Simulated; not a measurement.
Crystal: Tl2S.

```
CELL_PARAMETERS angstrom
4.05000 0.00000 0.00000
-2.02500 3.50740 0.00000
0.00000 0.00000 6.06333
ATOMIC_POSITIONS crystal
Tl 0.66667 0.33333 0.27420
Tl 0.33333 0.66667 0.72580
S 0.00000 0.00000 0.00000
```

The cell comes from a database or a generator and needn't be the stable form of this composition.

- Program: an electronic-structure code
- Task: single point
- Functional: PBE
- Potentials or basis: built-in PAW
- Cutoff: 420 eV (not typed: the program's choice for these potentials)
- k mesh: 8 × 8 × 5
- Occupations: fermi-dirac, width 0.05 eV
- Spin: no spin polarisation

On this cell: pressure 3.6 GPa; largest force 0.157 eV/Å; band gap on the k mesh none (metal or under the smearing width).

The same run follows on a disturbed copy (atoms moved at random, drawn with an rms of 0.05 Å):

```
CELL_PARAMETERS angstrom
4.05000 0.00000 0.00000
-2.02500 3.50740 0.00000
0.00000 0.00000 6.06333
ATOMIC_POSITIONS crystal
Tl 0.67366 0.33851 0.26371
Tl 0.32460 0.66019 0.73228
S 0.00736 0.00860 0.99351
```

Problem. What does the disturbed cell give?

Solution. The energy (extrapolated to zero smearing) moves by +12.6 meV/atom; pressure 4.6 GPa; largest force 0.575 eV/Å; band gap on the k mesh none (metal or under the smearing width).

Forces on the atoms (eV/Å):
```
Tl  -0.024  0.001  0.431
Tl   0.066  0.107 -0.561
S   -0.043 -0.108  0.129
```

Stress tensor (GPa, compression positive):
```
 4.55 -0.11 -0.19
-0.11  4.80 -0.24
-0.19 -0.24  4.50
```

Run times: of two timed runs behind this (PBE single point; inputs of 3 atoms), the shorter needed 3.4 s of wall time and the longer 21 s, on 2 threads of Arm Neoverse N1. Launch command: `dft run input.yaml --threads 2 --pin off --max-ram 5120MiB --backend cpu --events-out ev --progress --plain --runs-dir out`. The hosts were shared with other jobs. The program was a development build.
